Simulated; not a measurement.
Runs of the program on CoH. The structure is cubic, space group Fm-3m (No. 225). Conventional cell: a = 3.686 Å, b = 3.686 Å, c = 3.686 Å, α = 90.00°, β = 90.00°, γ = 90.00°. Co (site symmetry m-3m) is surrounded by 6 H at 1.84 Å. H (site symmetry m-3m) has 6 Co at 1.84 Å as nearest neighbours. The cell comes from a database or a generator and needn't be the stable form of this composition.

```tsv
screening (1/Å)	gap on the mesh (eV)	pressure (GPa)	moment (μB)
0.15	none	(a)	1.86
0.2	none	15.0	1.86
0.6	none	7.5	1.60
0.3	none	15.3	1.86
0.4	none	(c)	(b)
0.1	none	14.8	1.86
```

Alike in all rows: task single point; level HSE06 form with a typed share of exact exchange; potentials or basis built-in PAW; spin collinear, ferromagnetic start; cell as given; k mesh 6 × 6 × 6; cutoff (eV) 420; smearing fermi-dirac 0.05 eV; the mesh is coarse, so values aren't converged.

Fill in the values left out.

(a) 14.9; (b) 1.72; (c) 10.6.

Caveats: all runs use coarse meshes; the magnetic or orbital state may not be the lowest; the PAW data sets come from PBE, with cores solved anew for the run's functional, which leaves a small shift of forces and pressure; the thresholds are loose for stress.

A gap of «none» marks a metal or a gap under the smearing width.

Run times: 6 timed runs behind this (inputs of 2 atoms) took 14 to 26 s of wall time each (median 16 s), on 2 threads of Intel Xeon 6975P-C (Granite Rapids). Launch command: `dft run input.yaml --threads 2 --pin off --max-ram 5632MiB --backend cpu --events-out ev --progress --plain --runs-dir out`. The hosts were shared, and the program was a development build.
